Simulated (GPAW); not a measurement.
Crystal: Sc.

```
CELL_PARAMETERS angstrom
3.30900 0.00000 0.00000
-1.65450 2.86568 0.00000
0.00000 0.00000 5.27330
ATOMIC_POSITIONS crystal
Sc 0.66667 0.33333 0.75000
Sc 0.33333 0.66667 0.25000
```

```yaml
Program: GPAW 26.7.0
Task: relaxation of cell and atoms
Functional: LDA
Potentials_or_basis: the program's PAW data sets (release 1.2.1) made for this functional
Cutoff: 600 eV
Basis: pw
k_mesh: 7 × 7 × 4
Occupations: fermi-dirac, width 0.05 eV
Spin: no spin polarisation
```

At the start: pressure -5.4 GPa; volume 25.00 Å³/atom.

How do energy, volume and symmetry change on relaxing?

Over 7 steps the energy falls by 50.2 meV/atom and the volume is 22.56 Å³/atom (-9.8 %); space group P6_3/mmc (No. 194, to 0.05 Å).

The path:
```tsv
step	energy change (eV)	largest force (eV/Å)	pressure (GPa)	volume (Å³)
1	0.0000	0.0000	-5.43	50.00
2	-0.0299	0.0000	-4.62	49.11
3	-0.0978	0.0000	0.64	44.63
4	-0.0987	0.0000	0.10	45.01
5	-0.0991	0.0000	-0.01	45.08
6	-0.1003	0.0000	-0.18	45.19
7	-0.1004	0.0000	-0.09	45.12
```

Final structure:
```
Sc
1.0
     3.23223    0.00000    0.00000
    -1.61611    2.79919    0.00000
     0.00000    0.00000    4.98699
Sc
2
Cartesian
  1.6161 0.9331 3.7402
  0.0000 1.8661 1.2467
```

Caveat: the real-space grid changes only in steps as the cell moves.

Time and hardware: the LDA cell relaxation behind this (2 atoms in its input) took 2 min of wall time on one thread of Arm Neoverse V1. The host was shared with other jobs, which can slow a run.
